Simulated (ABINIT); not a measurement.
Runs of ABINIT 10.8.3 (patched build) on Nb. Symmetry: Im-3m, No. 229, cubic system. The conventional cell has a = 3.328 Å, b = 3.328 Å, c = 3.328 Å, α = 90.00°, β = 90.00°, γ = 90.00°. Nb (site symmetry m-3m) is surrounded by 8 Nb at 2.88 Å. 

| task | level | potentials or basis | cell | k mesh | cutoff (eV) | smearing | fine-grid cutoff | cell freedom (optcell) | optimiser (ionmov) | cutoff smearing ecutsm (Ha) | force stop (Ha/bohr) | gap on the mesh (eV) | pressure (GPa) |
| --- | --- | --- | --- | --- | --- | --- | --- | --- | --- | --- | --- | --- | --- |
| single point | PBE | SG15 NC PBE v1.2 | cell relaxed | 8 × 8 × 8 | 1116 | fermi-dirac 0.05 eV | - | - | - | - | - | none | -0.3 |
| single point | LDA | JTH PAW LDA v2.0 | as given | 8 × 8 × 8 | 435 | fermi-dirac 0.05 eV | 870.764 eV | - | - | - | - | none | (b) |
| relaxation of cell and atoms | PBE | SG15 NC PBE v1.2 | relaxed | 8 × 8 × 8 | 1116 | fermi-dirac 0.05 eV | - | 2 | 2 | 0.5 | 2e-05 | none | 0.0 |
| optical spectrum | PBEsol | PseudoDojo NC SR PBEsol v0.4.1 standard | as given | 14 × 14 × 14, with 2 shifts | 1007 | methfessel-paxton 0.2 eV | - | - | - | - | - | - | (a) |
| phonon dispersion | LDA | PseudoDojo NC SR LDA v0.4.1 standard | as given | 10 × 10 × 10 | 952 | fermi-dirac 0.136 eV | - | - | - | - | - | none | - |
| single point | PBEsol | PseudoDojo NC SR PBEsol v0.4.1 standard | as given | 8 × 8 × 8 | 1007 | fermi-dirac 0.05 eV | - | - | - | - | - | none | -8.5 |
| phonons at a zone-boundary q | LDA | JTH PAW LDA v2.0 | as given | 12 × 12 × 12 | 435 | cold (ABINIT) 0.2 eV | 870.764 eV | - | - | - | - | none | -12.9 |
| single point | LDA | PseudoDojo NC SR LDA v0.4.1 standard | as given | 8 × 8 × 8 | 952 | fermi-dirac 0.05 eV | - | - | - | - | - | none | - |
| positron lifetime | PBEsol | JTH PAW PBE v2.0 | as given | 8 × 8 × 8 | 435 | fermi-dirac 0.1 eV | 870.764 eV | - | - | - | - | none | -8.6 |
| optical spectrum | PBE | SG15 NC PBE v1.2 | cell relaxed at zero pressure by an earlier run | 14 × 14 × 14, with 2 shifts | 1116 | gaussian 0.2 eV | - | - | - | 0.5 | - | - | -0.3 |

Alike in all rows: no spin polarisation.

Estimate the missing entries.

(a) -8.9; (b) -12.3.

Caveats: the intraband (Drude) term is left out (some runs); spectra need much finer meshes, so this one isn't converged (some runs); independent-particle spectra lack excitons (some runs); the mesh is coarse for a metal's response (some runs); the PAW basis is incomplete for the positron (some runs); the PAW data sets were made with another functional, which shifts forces and pressure a little (some runs).

A k mesh can miss the band edges, and the runs leave out spin-orbit coupling on Nb.

A gap of «none» marks a metal or a gap under the smearing width.

Cost: 10 timed runs behind this needed 3 s to 4.5 min of wall time each (median 21 s), on 1 to 4 threads or MPI ranks of various AMD EPYC, Arm Neoverse and Intel Xeon processors. For example: LDA single point (2 runs), 3 to 3.5 s each on 1 to 4 threads or MPI ranks; PBEsol single point, 6.3 s on one thread; PBE single point, 8.9 s on one thread; PBE cell relaxation, 33 s on one thread. Launch command of the longest: `abinit run.abi > log 2>&1`. Each time covers all that its run computed. The hosts were shared with other jobs.
